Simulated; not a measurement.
**How the vibrations of HfS$_{2}$ change with volume**

These are results of DFT PBE+D3(BJ), scalar-relativistic, plane waves, PAW, not measurements. Settings: 420 eV plane-wave cutoff, Γ-centred 12×12×6 mesh, fixed occupations. No spin polarisation. Phonons by linear response, acoustic sum rule imposed.

The cell, relaxed at this level:
```xyz
3
Lattice="3.6056 0.0000 0.0000 -1.8028 3.1225 0.0000 0.0000 0.0000 5.7690" Properties=species:S:1:pos:R:3 pbc="T T T"
Hf    0.0000    0.0000    0.0000
S     1.8028    1.0408    4.3125
S     0.0000    2.0817    1.4565
```

Spin–orbit coupling is left out, which matters for heavy elements.

Cells at 0.98 and 1.02 times the equilibrium volume were relaxed in shape and atoms as far as symmetry leaves them free; γ = −d ln ν / d ln V, modes matched by rank.

(1) Give the optical frequencies at Γ without the LO field (cm⁻¹) at the three volumes and the mode Grüneisen parameters.

(2) What pressures hold the two strained cells, and what bulk modulus follows?

(3) How does the gap respond?

(4) And the dielectric constants (a third of the trace)?

Results:

(1)
```
0.98 V    V  1.02 V     γ  degeneracy
   154  151     149  0.82           2
   259  257     255  0.35           2
   307  304     303  0.32           1
   335  331     327  0.62           1
```

(2) 0.71 GPa at 0.98 V and -0.58 GPa at 1.02 V, so B = −dP/d ln V ≈ 32 GPa.

(3) It is 0.74, 0.85 and 0.95 eV at 0.98, 1 and 1.02 V: dE_g/d ln V = 5.1 eV.

(4) ε∞: 9.36, 9.04, 8.75; ε0: 30.3, 30.3, 30.2, in order of rising volume.

Wall-clock times, where recorded: PBE+D3(BJ) cell relaxation (3 atoms), 9.2 s; PBE+D3(BJ) fixed-volume relaxation (2 runs, 3 atoms), 14 to 15 s each; PBE+D3(BJ) phonon run (3 runs), 2.5 to 2.7 min each. They ran on one thread of AMD EPYC 9R45 (Zen 5). The times give a sense of scale, and aren't a controlled comparison. The hosts were shared, and the program was a development build.
